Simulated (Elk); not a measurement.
**TiH (Fm-3m): loss function against momentum transfer**

```yaml
crystal:
  lattice:
    - [0.00000, 2.08970, 2.08970]
    - [2.08970, 0.00000, 2.08970]
    - [2.08970, 2.08970, 0.00000]
  atoms:
    - { symbol: Ti, position: [0.00000, 0.00000, 0.00000] }
    - { symbol: H, position: [0.50000, 0.50000, 0.50000] }
```

Computed, not measured; unless marked otherwise by LDA, all-electron APW+lo in Elk 11.2.3 with local patches, scalar-relativistic. k mesh 10×10×10, line width of 0.136 eV, RKmax 7.5. Cell and positions are as listed in the database, not relaxed. The structure is one entry of a database and needn't be the stable phase.

Random-phase approximation with local fields up to 2.2 bohr⁻¹ and an energy cutoff (emaxrf) of 36 eV, q along [100], window to 25 eV, curves smoothed by a further Gaussian of 0.3 eV.

**Question.** Where does the highest loss peak inside the window lie at each momentum transfer?

**Answer.** 

```tsv
q (Å⁻¹)	peak (eV)	height
0.301	19.98	2.78
0.601	19.47	2.46
0.902	19.88	1.74
```

The highest peak can change from one feature to another as q grows.

**Question.** Tabulate −Im 1/ε(q, E).

**Answer.** 

```csv
E (eV),q = 0.30,q = 0.60,q = 0.90
0.8,0.017,0.019,0.018
1.4,0.035,0.032,0.032
2.0,0.062,0.070,0.071
2.6,0.081,0.096,0.110
3.2,0.082,0.087,0.110
3.8,0.098,0.086,0.101
4.4,0.149,0.121,0.091
5.0,0.225,0.178,0.115
5.6,0.241,0.245,0.190
6.2,0.210,0.243,0.251
6.8,0.148,0.172,0.212
7.4,0.122,0.150,0.181
8.0,0.135,0.136,0.141
8.6,0.153,0.141,0.129
9.2,0.174,0.165,0.160
9.8,0.210,0.207,0.208
10.4,0.250,0.265,0.251
11.0,0.333,0.345,0.347
11.6,0.529,0.462,0.477
12.2,0.445,0.530,0.590
12.8,0.353,0.431,0.508
13.4,0.362,0.433,0.485
14.0,0.468,0.500,0.553
14.6,0.521,0.581,0.595
15.2,0.634,0.641,0.556
15.8,0.825,0.638,0.568
16.4,0.819,0.736,0.634
17.0,1.087,0.946,0.661
17.6,1.439,0.937,0.710
18.2,1.315,0.988,0.908
18.8,1.748,1.710,1.370
19.4,2.428,2.458,1.582
20.0,2.785,2.248,1.732
20.6,2.464,1.934,1.245
21.2,2.364,1.675,1.193
21.8,1.719,1.407,1.008
22.4,1.443,1.202,0.947
23.0,1.162,1.203,1.137
23.6,0.979,1.134,1.302
24.2,0.787,1.042,1.074
24.8,0.686,0.833,0.991
```

Known limits: this read-out of Elk was held against a second program or published values on a few crystals only; spectra summed at the mesh points alone; local fields cut at few waves; the k mesh is coarse, so small wiggles aren't features, and a higher peak can lie above the window.

Time and hardware: 3 timed runs behind this (inputs of 2 atoms) took 34 to 35 s of wall time each, on 2 threads of AMD EPYC 7R43 (Zen 3). Launch command: `OMP_NUM_THREADS=2 elk`. The hosts were shared, so the times are rough.
